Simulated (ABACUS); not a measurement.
The system is MgSc.

```
CELL_PARAMETERS angstrom
3.59645 0.00000 0.00000
0.00000 3.59645 0.00000
0.00000 0.00000 3.59645
ATOMIC_POSITIONS crystal
Sc 0.50000 0.50000 0.50000
Mg 0.00000 0.00000 0.00000
```

The cell comes from a database or a generator and needn't be the stable form of this composition.

- Program: ABACUS 3.10.1
- Task: single point
- Functional: PBE
- Potentials or basis: PseudoDojo NC SR 0.4.1 PBE standard
- Cutoff: 1143 eV
- Density cutoff: 4572 eV
- Basis: plane waves
- k mesh: 7 × 7 × 7
- Occupations: fermi-dirac, width 0.05 eV
- Spin: no spin polarisation

On this cell: pressure 0.0 GPa; largest force zero by symmetry; band gap on the k mesh none (metal or under the smearing width).

The same run follows on a disturbed copy (atoms moved at random, drawn with an rms of 0.05 Å):

```
Sc Mg
1.0
     3.59645    0.00000    0.00000
     0.00000    3.59645    0.00000
     0.00000    0.00000    3.59645
Sc Mg
1 1
Direct
  0.50614 0.48885 0.50678
  0.00351 0.00586 0.99669
```

Q: What changes?

A: The energy (extrapolated to zero smearing) moves by +5.1 meV/atom; pressure 0.1 GPa; largest force 0.284 eV/Å; band gap on the k mesh none (metal or under the smearing width).

Forces in eV/Å, atoms in the order of the input:
```
Sc  -0.033  0.242 -0.144
Mg   0.033 -0.242  0.144
```

Stress tensor (GPa, compression positive):
```
 0.12 -0.02  0.01
-0.02  0.05 -0.07
 0.01 -0.07  0.09
```

Of two timed runs behind this (PBE single point; inputs of 2 atoms), the shorter took 5.3 s of wall time and the longer 32 s, on 4 MPI ranks of Intel Xeon Platinum 8488C (Sapphire Rapids). Launch command: `OMP_NUM_THREADS=1 mpirun -np 4 abacus > log`. The hosts were shared with other jobs, which can slow a run.
